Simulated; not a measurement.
# Levels of theory for Cu₄SnP₁₀ (R3m)

All numbers come from a plane-wave code. (Simulation; no magnetic order is allowed.)

The cell is Cu₄SnP₁₀ (R3m) from a database of computed structures; cell and atoms were relaxed with r2SCAN. The symmetry is R3m (No. 160, trigonal); conventional cell a = 7.276 Å, c = 17.762 Å, 18.10 Å³ an atom. Cu has 4 P at 2.26 Å; Cu has 3 P at 2.23–2.24 Å; Sn has 3 P at 2.74 Å; P has 2 P at 2.18 Å and 2 Cu at 2.23 Å; P has 3 P at 2.18 Å and 1 Cu at 2.26 Å; P has 3 P at 2.18–2.20 Å and 1 Cu at 2.26 Å; P has 2 P at 2.20 Å and 1 Cu at 2.24 Å and 1 Sn at 2.74 Å.

```cif
data_structure
_symmetry_space_group_name_H-M 'R3m:H'
_symmetry_Int_Tables_number 160
_cell_length_a 7.2764
_cell_length_b 7.2764
_cell_length_c 17.7623
_cell_angle_alpha 90.000
_cell_angle_beta 90.000
_cell_angle_gamma 120.000
_cell_volume 814.46
loop_
_atom_site_label
_atom_site_type_symbol
_atom_site_symmetry_multiplicity
_atom_site_Wyckoff_symbol
_atom_site_fract_x
_atom_site_fract_y
_atom_site_fract_z
_atom_site_occupancy
Cu1 Cu 3 a 0.33333 0.66667 0.66680 1
Cu2 Cu 9 b 0.67373 0.83686 0.20683 1
Sn1 Sn 3 a 0.33333 0.66667 0.09473 1
P1 P 9 b 0.49643 0.99285 0.49883 1
P2 P 3 a 0.33333 0.66667 0.53978 1
P3 P 9 b 0.49797 0.99595 0.37603 1
P4 P 9 b 0.65736 0.82868 0.33278 1
```

Relaxed lattice by functional, symmetry kept:

| functional | k mesh | a (Å) | c (Å) | volume (Å³/atom) |
| --- | --- | --- | --- | --- |
| PBE | 4×4×4 | 7.338 | 17.920 | 18.57 |
| r2SCAN | 4×4×4 | 7.276 | 17.762 | 18.10 |

On this one geometry the levels give:

| level | k mesh | gap (eV) | kind | edges | least direct gap (eV) |
| --- | --- | --- | --- | --- | --- |
| PBE | 4×4×4 | 0.37 | indirect | Γ → T | 0.86 |
| PBE+SOC | 4×4×4 | 0.37 | indirect | Γ → T | 0.85 |
| r2SCAN | 4×4×4 | 0.59 | indirect | Γ → T | 1.00 |
| HSE06 | 4×4×4 | 1.04 | indirect | Γ → T | 1.50 |
| PBE0 | 4×4×4 | 1.68 | indirect | Γ → T | 2.13 |

PBE, PBE+SOC: smearing of 0.02 eV; the others have fixed occupations.
Wave cutoffs: 420 eV, 500 eV (r2SCAN).

With HSE06 the valence top lies at Γ and the conduction bottom at T, 1.04 eV higher; the smallest vertical gap, at L, is 1.50 eV. Spin-orbit coupling changes the PBE gap by 0.00 eV, to 0.37 eV.

r2SCAN covers 33 % of the step from PBE to HSE06. Spin-orbit coupling moves the least or the direct gap by up to 0.01 eV, so it can be left out where a tenth of an eV counts. All these functionals give a gap of the same kind, indirect.

r2SCAN (ground state on 4×4×4): The clamped-ion dielectric constant comes out as 14.67 along x and y, 13.59 along z. Born charges, averaged over directions: Cu -0.44 to -0.10, Sn +2.70, P -0.49 to +0.26 e. The program notes that the ground state's band table doesn't vouch for all the bands that the response reads.

Only the levels marked +SOC include spin-orbit coupling.

Time and hardware: 8 timed runs behind this (inputs of 15 atoms) took 11 s to 4.7 min of wall time each (median 22 s), on one NVIDIA H100 GPU, with 2 threads of AMD EPYC 7R13 (Zen 3). For example: r2SCAN relaxation, 11 s; PBE band structure, 12 s; r2SCAN single point, 16 s; PBE relaxation, 27 s; PBE0 single point, 3 min; HSE06 single point, 3.3 min. The times give a sense of scale, and aren't a controlled comparison. The hosts were shared, and the program was a development build.
